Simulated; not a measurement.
## Two inputs for Li₄Ca₃Si₂N₆

This input was run with an electronic-structure code:

```yaml
crystal:
  lattice:
    - [2.9096, -4.87743, 0.0]
    - [2.9096, 4.87743, 0.0]
    - [-0.051202, 0.0, 5.998556]
  atoms:
    - { symbol: Li, position: [0.963972, 0.314933, 0.873708] }
    - { symbol: Li, position: [0.314933, 0.963972, 0.873708] }
    - { symbol: Li, position: [0.036028, 0.685067, 0.126292] }
    - { symbol: Li, position: [0.685067, 0.036028, 0.126292] }
    - { symbol: Ca, position: [0.684783, 0.315217, 0.5] }
    - { symbol: Ca, position: [0.315217, 0.684783, 0.5] }
    - { symbol: Ca, position: [0.5, 0.5, 0.0] }
    - { symbol: Si, position: [0.118962, 0.118962, 0.330765] }
    - { symbol: Si, position: [0.881038, 0.881038, 0.669235] }
    - { symbol: "N", position: [0.635137, 0.933752, 0.790756] }
    - { symbol: "N", position: [0.192506, 0.192506, 0.632931] }
    - { symbol: "N", position: [0.807494, 0.807494, 0.367069] }
    - { symbol: "N", position: [0.364863, 0.066248, 0.209244] }
    - { symbol: "N", position: [0.066248, 0.364863, 0.209244] }
    - { symbol: "N", position: [0.933752, 0.635137, 0.790756] }
  symmetry: { detect: false }
kpoints:
  mp_grid: { grid: [6, 6, 5] }
scf:
  occupations: { method: fermi_dirac, width: 0.02 }
hamiltonian:
  xc: pbe
  pseudopotentials: { kind: paw }
output:
  forces: true
  stress: true
  populations: true
  efg:
    quadrupole_moments_barn: { Li: -0.0401, Ca: -0.0408, "N": 0.02044 }
    contact_densities: true
  write_density: true
  write_potential: true
  elf: true
  volumetric_format: npy
total_charge: 1
```

It converged. Of its output the block on the nuclei alone is shown, without the SCF iterations, energies, forces and stress (one atom of each set):

```
--- PAW observables at the nuclei: V_zz in 10²¹ V/m², potentials from the cell's mean, atoms counted from 1 ---
  atom   1  Li V_zz =    +0.208296   η = 0.5129   by run symmetry: not_imposed   C_q = -0.2020 MHz
            electrostatic potential = -171.325438 V   contact ρ = 94.676264 e/Å³
  atom   5  Ca V_zz =    -4.934303   η = 0.5352   by run symmetry: not_imposed   C_q = +4.8679 MHz
            electrostatic potential = -2215.303259 V   contact ρ = 41254.002963 e/Å³
  atom   7  Ca V_zz =    -5.659964   η = 0.4099   by run symmetry: not_imposed   C_q = +5.5838 MHz
            electrostatic potential = -2214.922357 V   contact ρ = 41253.847286 e/Å³
  atom   8  Si V_zz =    +3.582255   η = 0.9915   by run symmetry: not_imposed
            electrostatic potential = -1359.537911 V   contact ρ = 12804.505096 e/Å³
  atom  10  N  V_zz =    +1.785314   η = 0.3264   by run symmetry: not_imposed   C_q = +0.8824 MHz
            electrostatic potential = -515.339699 V   contact ρ = 1414.568527 e/Å³
  atom  11  N  V_zz =    +0.485200   η = 0.8899   by run symmetry: not_imposed   C_q = +0.2398 MHz
            electrostatic potential = -514.621121 V   contact ρ = 1414.743147 e/Å³
```

Q: Can these gradients be trusted, and how do they compare with a run on standard settings?

A: Only as results of these settings. Against the standard input the change is `total_charge`: not typed → 1; `crystal.symmetry`: not typed → {detect: false}. A site carries the number of its first atom; V_zz in 10²¹ V/m².

```tsv
site	atom	V_zz standard	η standard	V_zz here	η here
Li	1	0.21	0.39	0.21	0.51
Ca5	5	-5.21	0.47	-4.93	0.54
Ca7	7	-5.26	0.86	-5.66	0.41
Si	8	-3.67	0.98	3.58	0.99
N10	10	-0.97	0.69	1.79	0.33
N11	11	-1.80	0.18	0.49	0.89
```

The largest change of V_zz along a kept axis is on N11, from -1.80 to 0.49. In per cent, |V_zz| changes by -5 to +8 on Ca (all sites that start above 2, bar those whose gradient vanishes or changes sign or whose main axis turns by over 40°). Where |V_zz| stays above 0.1 and the axes keep their order, η moves most on Ca7, from 0.86 to 0.41. On N11 V_xx and V_yy change places (or their axes turn by over 50°), so the two values of η hide a larger change. V_zz changes sign on N11 (same axis). On Si, N10 the largest principal value lies along another axis in the second run, so the two V_zz can't be compared directly. The changed cell holds a charge of +1 on a uniform background, so it isn't the neutral crystal. It has an odd number of electrons and no spin polarisation, so the extra carrier is shared by both spins and spread out, where a real one carries spin and can localise. The gap no longer holds the Fermi energy in the changed run, so its gradients also hang on the k-mesh and the smearing. SCF iterations: 7 and 9.

On the reference run: With these PAW files V_zz is typically within 2 to 3 % of all-electron values, but misses above 10 % occur on Li.

Timing: of two timed runs behind this (inputs of 15 atoms), the shorter took 47 s of wall time and the longer 2.3 min, on one thread of Arm Neoverse V1. Launch command: `dft run input.yaml --threads 1 --pin off --max-ram 2560MiB --backend cpu --events-out ev --progress --plain --runs-dir out`. The hosts were shared, and the program was a development build.
